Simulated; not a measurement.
Tl2S with Cu replacing Tl: gradients before and after relaxing the atoms

Start: a supercell of Tl2S (space group P-3m1) built from a COD entry (perhaps calculated rather than measured), with all atoms left at the host's positions.

```yaml
crystal:
  lattice:
    - [8.10000, 0.00000, 0.00000]
    - [-6.07500, 10.52221, 0.00000]
    - [0.00000, 0.00000, 12.12667]
  atoms:
    - { symbol: Cu, position: [0.16667, 0.22222, 0.36290] }
    - { symbol: Tl, position: [0.16667, 0.22222, 0.86290] }
    - { symbol: Tl, position: [0.16667, 0.55556, 0.36290] }
    - { symbol: Tl, position: [0.16667, 0.55556, 0.86290] }
    - { symbol: Tl, position: [0.16667, 0.88889, 0.36290] }
    - { symbol: Tl, position: [0.16667, 0.88889, 0.86290] }
    - { symbol: Tl, position: [0.66667, 0.22222, 0.36290] }
    - { symbol: Tl, position: [0.66667, 0.22222, 0.86290] }
    - { symbol: Tl, position: [0.66667, 0.55556, 0.36290] }
    - { symbol: Tl, position: [0.66667, 0.55556, 0.86290] }
    - { symbol: Tl, position: [0.66667, 0.88889, 0.36290] }
    - { symbol: Tl, position: [0.66667, 0.88889, 0.86290] }
    - { symbol: Tl, position: [0.33333, 0.11111, 0.13710] }
    - { symbol: Tl, position: [0.33333, 0.11111, 0.63710] }
    - { symbol: Tl, position: [0.33333, 0.44444, 0.13710] }
    - { symbol: Tl, position: [0.33333, 0.44444, 0.63710] }
    - { symbol: Tl, position: [0.33333, 0.77778, 0.13710] }
    - { symbol: Tl, position: [0.33333, 0.77778, 0.63710] }
    - { symbol: Tl, position: [0.83333, 0.11111, 0.13710] }
    - { symbol: Tl, position: [0.83333, 0.11111, 0.63710] }
    - { symbol: Tl, position: [0.83333, 0.44444, 0.13710] }
    - { symbol: Tl, position: [0.83333, 0.44444, 0.63710] }
    - { symbol: Tl, position: [0.83333, 0.77778, 0.13710] }
    - { symbol: Tl, position: [0.83333, 0.77778, 0.63710] }
    - { symbol: S, position: [0.00000, 0.00000, 0.00000] }
    - { symbol: S, position: [0.00000, 0.00000, 0.50000] }
    - { symbol: S, position: [0.00000, 0.33333, 0.00000] }
    - { symbol: S, position: [0.00000, 0.33333, 0.50000] }
    - { symbol: S, position: [0.00000, 0.66667, 0.00000] }
    - { symbol: S, position: [0.00000, 0.66667, 0.50000] }
    - { symbol: S, position: [0.50000, 0.00000, 0.00000] }
    - { symbol: S, position: [0.50000, 0.00000, 0.50000] }
    - { symbol: S, position: [0.50000, 0.33333, 0.00000] }
    - { symbol: S, position: [0.50000, 0.33333, 0.50000] }
    - { symbol: S, position: [0.50000, 0.66667, 0.00000] }
    - { symbol: S, position: [0.50000, 0.66667, 0.50000] }
```

Atom numbers follow the list; atoms alike are taken as one site, whose name carries the number of the first.

All values are calculated (DFT, PBE, plane waves and PAW, scalar-relativistic, 420 eV cutoff, Γ-centred 3×2×2 k-points, Fermi–Dirac smearing 0.01 eV), not measured.

The largest force at the start is 0.91 eV/Å. Relaxing the ions at fixed cell moves them by 1.040 Å at most (atom 1, Cu) and 0.355 Å rms.

```json
{"site": "Cu", "atom": "1", "moved (Å)": "1.040", "first shell before": "3 S at 2.87 Å", "first shell after": "3 S at 2.25–2.30 Å", "V_zz before (10²¹ V/m²)": "0.77", "η before": "0.06"}
{"site": "Tl2", "atom": "2", "moved (Å)": "0.246", "first shell before": "3 S at 2.87 Å", "first shell after": "3 S at 2.83–2.97 Å", "V_zz before (10²¹ V/m²)": "-9.54", "η before": "0.11"}
{"site": "Tl3", "atom": "3", "moved (Å)": "0.180", "first shell before": "3 S at 2.87 Å", "first shell after": "3 S at 2.87–3.01 Å", "V_zz before (10²¹ V/m²)": "-9.71", "η before": "0.07"}
{"site": "Tl4", "atom": "4", "moved (Å)": "0.211", "first shell before": "3 S at 2.87 Å", "first shell after": "3 S at 2.85–2.95 Å", "V_zz before (10²¹ V/m²)": "-9.56", "η before": "0.06"}
{"site": "Tl5", "atom": "5", "moved (Å)": "0.197", "first shell before": "3 S at 2.87 Å", "first shell after": "3 S at 2.83–2.95 Å", "V_zz before (10²¹ V/m²)": "-10.15", "η before": "0.07"}
{"site": "Tl7", "atom": "7", "moved (Å)": "0.263", "first shell before": "3 S at 2.87 Å", "first shell after": "3 S at 2.85–2.96 Å", "V_zz before (10²¹ V/m²)": "-10.41", "η before": "0.05"}
{"site": "Tl11", "atom": "11", "moved (Å)": "0.245", "first shell before": "3 S at 2.87 Å", "first shell after": "3 S at 2.83–2.99 Å", "V_zz before (10²¹ V/m²)": "-10.12", "η before": "0.06"}
{"site": "Tl13", "atom": "13", "moved (Å)": "0.227", "first shell before": "3 S at 2.87 Å", "first shell after": "3 S at 2.87–3.03 Å", "V_zz before (10²¹ V/m²)": "-9.50", "η before": "0.10"}
{"site": "Tl14", "atom": "14", "moved (Å)": "0.257", "first shell before": "3 S at 2.87 Å", "first shell after": "3 S at 2.80–3.10 Å; also 1 Cu at 3.04 Å", "V_zz before (10²¹ V/m²)": "-9.49", "η before": "0.17"}
{"site": "Tl16", "atom": "16", "moved (Å)": "0.212", "first shell before": "3 S at 2.87 Å", "first shell after": "3 S at 2.85–3.03 Å", "V_zz before (10²¹ V/m²)": "-9.71", "η before": "0.18"}
{"site": "Tl17", "atom": "17", "moved (Å)": "0.271", "first shell before": "3 S at 2.87 Å", "first shell after": "3 S at 2.86–2.93 Å", "V_zz before (10²¹ V/m²)": "-9.32", "η before": "0.03"}
{"site": "Tl20", "atom": "20", "moved (Å)": "0.257", "first shell before": "3 S at 2.87 Å", "first shell after": "3 S at 2.83–2.98 Å", "V_zz before (10²¹ V/m²)": "-9.72", "η before": "0.16"}
{"site": "Tl21", "atom": "21", "moved (Å)": "0.261", "first shell before": "3 S at 2.87 Å", "first shell after": "3 S at 2.81–3.00 Å", "V_zz before (10²¹ V/m²)": "-9.75", "η before": "0.08"}
{"site": "Tl24", "atom": "24", "moved (Å)": "0.277", "first shell before": "3 S at 2.87 Å", "first shell after": "3 S at 2.85–3.05 Å", "V_zz before (10²¹ V/m²)": "-10.35", "η before": "0.05"}
{"site": "S26", "atom": "26", "moved (Å)": "0.512", "first shell before": "5 Tl at 2.87 Å, 1 Cu at 2.87 Å", "first shell after": "1 Cu at 2.26 Å", "V_zz before (10²¹ V/m²)": "2.13", "η before": "0.41"}
{"site": "S28", "atom": "28", "moved (Å)": "0.177", "first shell before": "5 Tl at 2.87 Å, 1 Cu at 2.87 Å", "first shell after": "1 Cu at 2.30 Å; also 1 Tl at 2.87 Å", "V_zz before (10²¹ V/m²)": "2.23", "η before": "0.51"}
```

(1) What are V_zz and η after the relaxation?

Answers

(1) 

```
site  atom  V_zz after  η after  change of V_zz
  Cu     1        9.94     0.12           +9.17
 Tl2     2       10.14     0.94               –
 Tl3     3       10.51     1.00               –
 Tl4     4      -11.21     1.00           -1.65
 Tl5     5      -12.76     0.60           -2.61
 Tl7     7       13.18     0.80               –
Tl11    11      -13.51     0.98           -3.39
Tl13    13       10.50     0.96               –
Tl14    14       17.74     0.90               –
Tl16    16       10.86     0.51               –
Tl17    17       -7.51     0.89           +1.81
Tl20    20      -11.92     0.73           -2.20
Tl21    21      -16.52     0.68           -6.77
Tl24    24      -13.04     0.49           -2.69
 S26    26       -2.54     0.72           -4.67
 S28    28        2.52     0.49               –
```

The largest change of V_zz along a kept axis is on Cu, from 0.77 to 9.94. The whole tensor moves most on Tl14, by 19.89 along its most changed direction. In per cent, |V_zz| changes by -19 to +70 on Tl (all sites that start above 2, bar those whose gradient vanishes or changes sign or whose main axis turns by over 40°). Where |V_zz| stays above 0.1 and the axes keep their order, η moves most on Tl4, from 0.06 to 1.00. On Tl20, S30 (not all in the table) V_xx and V_yy change places (or their axes turn by over 50°), so the two values of η hide a larger change. V_zz changes sign on S26 (same axis), S34 (same axis) (not all in the table). On Tl7, Tl16, Tl3, Tl2, Tl13, Tl14, S28, Tl23 and 5 more sites (not all in the table) the largest principal value lies along another axis in the second run, so the two V_zz can't be compared directly. The table leaves out 20 of the 36 sites, with |V_zz| up to 14.70; their tensors move by 10.76 at most along any direction. The statements above cover all sites. The electronic state changes along with the positions (a gap opens), so the changes aren't those of geometry alone. The host's own positions weren't relaxed first, so part of the change far from the defect can be the host's relaxation.

The defect repeats with the cell of 36 atoms, so it feels its images: sites between two images don't show the values beside a lone defect, and zeros or small values of η there can come from the images' arrangement. S and Tl carry a gradient in the pure host already, so the values there aren't the defect's effect alone. Spin–orbit coupling is left out, which by the program's warning shifts gradients at and beside heavy atoms such as Tl by some per cent, and by up to a factor of two.
Before: The run isn't spin-polarised, and a state with spin may lie lower. The defect cell has no gap above 0.1 eV on its mesh, so the values can hang on the smearing and the k-mesh. The neighbours have not yet relaxed around the defect (largest force 0.91 eV/Å), so a real crystal will differ.
After: Semilocal functionals underestimate gradients at Cu(I) with two or three neighbours, in Cu₂O by a fifth to nearly a half. With a gap of 0.5 eV on this mesh, small gradients can still move by 0.1 × 10²¹ V/m² or more as the k-mesh gets denser.

Timing: of two timed runs behind this (inputs of 36 atoms), the shorter took 77 s of wall time and the longer 11 min, on 4 threads of Arm Neoverse V2. Launch command: `dft run input.yaml --threads 4 --pin off --max-ram 8192MiB --backend cpu --events-out ev --progress --plain --runs-dir out`. The machines were shared, and the program was a development build.
